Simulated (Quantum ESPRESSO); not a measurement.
Input of a Quantum ESPRESSO 7.5 run:

pw.in

```
&CONTROL
  calculation = 'scf'
  prefix = 'pwscf'
  outdir = './tmp'
  pseudo_dir = './pseudo'
  tprnfor = .true.
  tstress = .true.
  disk_io = 'low'
/
&SYSTEM
  ibrav = 0
  A = 7.22132129
  nat = 5
  ntyp = 3
  ecutwfc = 45
  ecutrho = 360
  nbnd = 49
  occupations = 'smearing'
  smearing = 'fd'
  degauss = 0.00367493
  nspin = 2
  starting_magnetization(1) = 0
  starting_magnetization(2) = 0
  starting_magnetization(3) = 0.2667
/
&ELECTRONS
  conv_thr = 1d-09
  electron_maxstep = 120
  mixing_beta = 0.3
/
ATOMIC_SPECIES
Ba   137.3270 ba_lda_v1.uspp.F.UPF
Sb   121.7600 sb_lda_v1.4.uspp.F.UPF
Mn    54.9380 mn_lda_v1.5.uspp.F.UPF
CELL_PARAMETERS alat
  -0.3136756985    0.3136756985    0.8962226911
   0.3136756985   -0.3136756985    0.8962226911
   0.3136756985    0.3136756985   -0.8962226911
ATOMIC_POSITIONS alat
Ba     0.0000000000    0.0000000000    0.0000000000
Sb     0.0000000000    0.0000000000    0.6520324794
Sb     0.0000000000    0.0000000000    1.1404129029
Mn     0.3136756985    0.0000000000    0.4481113456
Mn     0.0000000000    0.3136756985    0.4481113456
K_POINTS automatic
8 8 8 0 0 0
```

File bands.in:

```
&CONTROL
  calculation = 'bands'
  prefix = 'pwscf'
  outdir = './tmp'
  pseudo_dir = './pseudo'
  disk_io = 'low'
  verbosity = 'high'
/
&SYSTEM
  ibrav = 0
  A = 7.22132129
  nat = 5
  ntyp = 3
  ecutwfc = 45
  ecutrho = 360
  nbnd = 49
  occupations = 'smearing'
  smearing = 'fd'
  degauss = 0.00367493
  nspin = 2
  starting_magnetization(1) = 0
  starting_magnetization(2) = 0
  starting_magnetization(3) = 0.2667
/
&ELECTRONS
  conv_thr = 1d-08
  electron_maxstep = 120
  mixing_beta = 0.3
  diago_full_acc = .true.
/
ATOMIC_SPECIES
Ba   137.3270 ba_lda_v1.uspp.F.UPF
Sb   121.7600 sb_lda_v1.4.uspp.F.UPF
Mn    54.9380 mn_lda_v1.5.uspp.F.UPF
CELL_PARAMETERS alat
  -0.3136756985    0.3136756985    0.8962226911
   0.3136756985   -0.3136756985    0.8962226911
   0.3136756985    0.3136756985   -0.8962226911
ATOMIC_POSITIONS alat
Ba     0.0000000000    0.0000000000    0.0000000000
Sb     0.0000000000    0.0000000000    0.6520324794
Sb     0.0000000000    0.0000000000    1.1404129029
Mn     0.3136756985    0.0000000000    0.4481113456
Mn     0.0000000000    0.3136756985    0.4481113456
K_POINTS crystal
60
 0.0000000000  0.0000000000  0.0000000000 1
 0.0000000000  0.0000000000  0.0555555556 1
 0.0000000000  0.0000000000  0.1111111111 1
 0.0000000000  0.0000000000  0.1666666667 1
 0.0000000000  0.0000000000  0.2222222222 1
 0.0000000000  0.0000000000  0.2777777778 1
 0.0000000000  0.0000000000  0.3333333333 1
 0.0000000000  0.0000000000  0.3888888889 1
 0.0000000000  0.0000000000  0.4444444444 1
 0.0000000000  0.0000000000  0.5000000000 1
-0.0612491239  0.0612491239  0.5000000000 1
-0.1051242115  0.1051242115  0.4561249124 1
-0.1489992991  0.1489992991  0.4122498248 1
-0.1928743867  0.1928743867  0.3683747372 1
-0.2367494743  0.2367494743  0.3244996496 1
-0.2806245620  0.2806245620  0.2806245620 1
-0.2405353388  0.2405353388  0.2405353388 1
-0.2004461157  0.2004461157  0.2004461157 1
-0.1603568925  0.1603568925  0.1603568925 1
-0.1202676694  0.1202676694  0.1202676694 1
-0.0801784463  0.0801784463  0.0801784463 1
-0.0400892231  0.0400892231  0.0400892231 1
 0.0000000000  0.0000000000  0.0000000000 1
 0.1250000000  0.1250000000 -0.1250000000 1
 0.2500000000  0.2500000000 -0.2500000000 1
 0.3750000000  0.3750000000 -0.3750000000 1
 0.5000000000  0.5000000000 -0.5000000000 1
 0.4634374270  0.5365625730 -0.4634374270 1
 0.4268748540  0.5731251460 -0.4268748540 1
 0.3903122810  0.6096877190 -0.3903122810 1
 0.3537497080  0.6462502920 -0.3537497080 1
 0.3171871350  0.6828128650 -0.3171871350 1
 0.2806245620  0.7193754380 -0.2806245620 1
 0.1403122810  0.6096877190 -0.1403122810 1
 0.0000000000  0.5000000000  0.0000000000 1
 0.0312500000  0.4687500000  0.0312500000 1
 0.0625000000  0.4375000000  0.0625000000 1
 0.0937500000  0.4062500000  0.0937500000 1
 0.1250000000  0.3750000000  0.1250000000 1
 0.1562500000  0.3437500000  0.1562500000 1
 0.1875000000  0.3125000000  0.1875000000 1
 0.2187500000  0.2812500000  0.2187500000 1
 0.2500000000  0.2500000000  0.2500000000 1
 0.3333333333  0.3333333333  0.1462502920 1
 0.4166666667  0.4166666667  0.0425005841 1
 0.5000000000  0.5000000000 -0.0612491239 1
 0.5000000000  0.5000000000 -0.1011355672 1
 0.5000000000  0.5000000000 -0.1410220105 1
 0.5000000000  0.5000000000 -0.1809084538 1
 0.5000000000  0.5000000000 -0.2207948970 1
 0.5000000000  0.5000000000 -0.2606813403 1
 0.5000000000  0.5000000000 -0.3005677836 1
 0.5000000000  0.5000000000 -0.3404542269 1
 0.5000000000  0.5000000000 -0.3803406702 1
 0.5000000000  0.5000000000 -0.4202271134 1
 0.5000000000  0.5000000000 -0.4601135567 1
 0.5000000000  0.5000000000 -0.5000000000 1
 0.0000000000  0.0000000000  0.5000000000 1
 0.1250000000  0.1250000000  0.3750000000 1
 0.2500000000  0.2500000000  0.2500000000 1
```

Potentials or basis: GBRV 1.5 LDA.

Command:

```console
$ OMP_NUM_THREADS=1 mpirun -n 2 pw.x -nk 2 -in pw.in > pw.out
$ OMP_NUM_THREADS=1 mpirun -n 2 pw.x -nk 2 -in bands.in > bands.out
```

Question: Predict the pressure.

Answer: -5.6 GPa.

Question: Predict the absolute moment.

Answer: 7.66 μB per cell.

Question: What does it give for the site moments?

Answer: Ba +0.04; Sb -0.04; Mn +3.45 μB.

Question: What does it give for the band gap on the k mesh?

Answer: None (metal or under the smearing width).

Stress tensor (GPa, compression positive):
```
-5.86  0.00  0.00
 0.00 -5.86  0.00
 0.00  0.00 -5.15
```

Caveat: spin-orbit coupling is left out, which moves the levels of the heavy elements; only a ferromagnetic start was run, and an antiferromagnetic order may lie lower in energy.

**Experimental background.**

“Structure-Property Relationship in Layered BaMn2Sb2 and Ba2Mn3Sb2O2”, 2019, arxiv:1901.01320 reports, for a bulk crystal of BaMn2Sb2: band gap 0.411 eV (from transport).

Measured gap of BaMn2Sb2: 0.411 eV (from transport; “Structure-Property Relationship in Layered BaMn2Sb2 and Ba2Mn3Sb2O2”, 2019, arxiv:1901.01320). This calculation gives 0.00 eV (-0.41 eV). Spin-orbit coupling on Ba, Sb is left out. The value is that of LDA on a finite k mesh, which can miss the band edges, without temperature or zero-point motion. Semilocal functionals fall short of measured gaps as a rule. The run's magnetic order (collinear spin, ferromagnetic start) needn't be the measured crystal's. The cell is a database's relaxed one, not the measured one, which moves gaps too.

The LDA band structure behind this (5 atoms in its input) took 16 min (wall time) on 2 MPI ranks of Arm Neoverse V2. The host was shared, so the time is rough.
